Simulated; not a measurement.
Runs of the program on BN. The typed cell holds 2 atoms: a = 2.508 Å, b = 2.508 Å, c = 3.274 Å, α = 101.11°, β = 101.11°, γ = 119.81°. The cell comes from a database or a generator and needn't be the stable form of this composition.

```tsv
task	level	k mesh	cutoff (eV)	smearing	gap on the mesh (eV)	pressure (GPa)	largest force (eV/Å)
single point	PBE	8 × 8 × 5	559	fermi-dirac 0.03 eV	3.08	5.0	2.73
band structure	PBE	13 × 13 × 9	559	fermi-dirac 0.05 eV	2.84	5.0	2.73
phonons	PBE	13 × 13 × 9	595	fermi-dirac 0.05 eV	2.84	-	2.73
band structure	LDA	13 × 13 × 9	562	fermi-dirac 0.05 eV	2.64	(c)	(a)
band structure	PBEsol	13 × 13 × 9	559	fermi-dirac 0.05 eV	(b)	1.6	2.74
band structure	r2SCAN	13 × 13 × 9	559	fermi-dirac 0.05 eV	3.29	0.8	2.75
```

Alike in all rows: potentials or basis all-electron LAPW, scalar-relativistic; no spin polarisation; cell as given; basis error allowed 0.001 eV/atom.

Fill in the values left out.

(a) 2.71; (b) 2.71; (c) -3.8.

Caveats: forces of over 1 eV/Å show positions far from the minimum, so gaps and moduli don't describe the material at rest; an odd mesh through Γ misses points on the zone boundary, where band edges often lie (some runs).

Wall times: PBE single point (2 atoms), 37 s; PBEsol band structure (2 atoms), 1.7 min; r2SCAN band structure (2 atoms), 1.9 min; LDA band structure (2 atoms), 2 min; PBE band structure (2 atoms), 2.3 min; PBE phonon run, 21 min. They ran on one thread of Intel Xeon at 2.7 GHz. This isn't a like-for-like benchmark. The hosts were shared, and the program was a development build.
